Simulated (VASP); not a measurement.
# GaAs: 2 changes to a working input (energy and pressure at two fixed cells)

GaAs, R3m (no. 160), 2 atoms in the cell. r2SCAN; PAW potentials As, Ga_d (PBE set).

The cell is changed on purpose: last atom moved by 0.05 Å along a1+a2+a3.

This input works:

INCAR:
```
SYSTEM = GaAs
PREC = Accurate
ENCUT = 520
EDIFF = 1E-7
ISMEAR = 0
SIGMA = 0.02
LREAL = .False.
LASPH = .True.
GGA_COMPAT = .False.
ALGO = Normal
NELM = 150
ISIF = 2
LWAVE = .False.
LCHARG = .False.
METAGGA = R2SCAN
LMIXTAU = .True.
NBANDS = 16
KPAR = 4
LMAXTAU = 6
```

KPOINTS:
```
Automatic mesh
0
Gamma
  6 6 6
  0 0 0
```

POSCAR.step1:
```
GaAs
1.0
    0.0000000000      2.8548404342      2.8548404342
    2.8548404342      0.0000000000      2.8548404342
    2.8548404342      2.8548404342      0.0000000000
As Ga
1 1
Direct
    0.7500000000      0.7500000000      0.7500000000
    0.0051059500      0.0051059500      0.0051059500
```

POSCAR.step2:
```
GaAs
1.0
    0.0000000000      2.8268500000      2.8268500000
    2.8268500000      0.0000000000      2.8268500000
    2.8268500000      2.8268500000      0.0000000000
As Ga
1 1
Direct
    0.7500000000      0.7500000000      0.7500000000
    0.0051059500      0.0051059500      0.0051059500
```

Commands (each step's output is kept before the next begins):
```
cat potpaw_PBE.64/As/POTCAR potpaw_PBE.64/Ga_d/POTCAR > POTCAR
cp POSCAR.step1 POSCAR
mpirun -np 4 vasp_std > vasp.out
rm WAVECAR CHG
cp POSCAR.step2 POSCAR
mpirun -np 4 vasp_std > vasp.out
```

Change A:

```
- NELM = 150
+ NELM = 5
```

Change B:

```
(all steps)
- ENCUT = 520
+ ENCUT = 150
```

How does each of the changed runs end?

## Answer

- A: The electronic loop stops at its limit of 5 steps (NELM) without converging; the working input needs 19. Too few electronic steps.
- B: The run ends normally, but its results are wrong: pressure -214.38 in place of 0.66 GPa; energy difference 245.5 in place of 1.9 meV/atom; gap on the mesh 0.610 in place of 0.819 eV. Cutoff far too low.

NELM ends the electronic loop before EDIFF is reached. The energy and forces of such a run aren't to be used.

The working inputs serve as the yardstick here. Their own meshes and cutoffs needn't be converged.

Timing: 4 timed runs behind this (inputs of 2 atoms; 1 unconverged or failed) lasted 7.6 s to 45 min of wall time each, on 4 MPI ranks of AMD EPYC 9R45 (Zen 5). Of these: r2SCAN relaxation, 45 min. The hosts were shared with other jobs, which can slow a run.
